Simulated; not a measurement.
## MgRh: hydrostatic pressure series

The calculation used DFT r2SCAN, scalar-relativistic, plane waves, PAW. (500 eV cutoff, 14×14×14 k-mesh, Gaussian smearing of 0.10 eV, no spin polarisation)

The relaxed crystal:

```
Mg Rh
1.0
     3.09036    0.00000    0.00000
     0.00000    3.09036    0.00000
     0.00000    0.00000    3.09036
Mg Rh
1 1
Direct
  0.00000 0.00000 0.00000
  0.50000 0.50000 0.50000
```

Cell and atoms are relaxed at each pressure within the symmetry of the start, at zero temperature, so transitions that lower the symmetry aren't seen. The k-mesh given is that at zero pressure and may differ at others. a, b and c are the lengths of the cell vectors above.

| P (GPa) | V (Å³/atom) | V/V0 | a (Å) | b (Å) | c (Å) |
| --- | --- | --- | --- | --- | --- |
| -3 | 15.12 | 1.025 | 3.116 | 3.116 | 3.116 |
| 0 | 14.76 | 1.000 | 3.090 | 3.090 | 3.090 |
| 3 | 14.43 | 0.978 | 3.067 | 3.067 | 3.067 |
| 8 | 13.96 | 0.946 | 3.034 | 3.034 | 3.034 |
| 15 | 13.42 | 0.910 | 2.994 | 2.994 | 2.994 |
| 30 | 12.53 | 0.849 | 2.927 | 2.927 | 2.927 |
| 60 | 11.36 | 0.770 | 2.832 | 2.832 | 2.832 |

Task: What bulk modulus and pressure derivative fit these points?

Result: A third-order Birch–Murnaghan fit gives B0 = 128 GPa and B0' = 4.4.

Run times: 7 of the runs behind this (inputs of 2 atoms) needed 22 to 33 s of wall time each (median 28 s), on one thread of Arm Neoverse V1. For example: r2SCAN cell relaxation, 33 s. Launch command: `dft run input.yaml --threads 1 --pin off --max-ram 2560MiB --backend cpu --events-out ev --progress --plain --runs-dir out`. The hosts were shared, and the program was a development build.
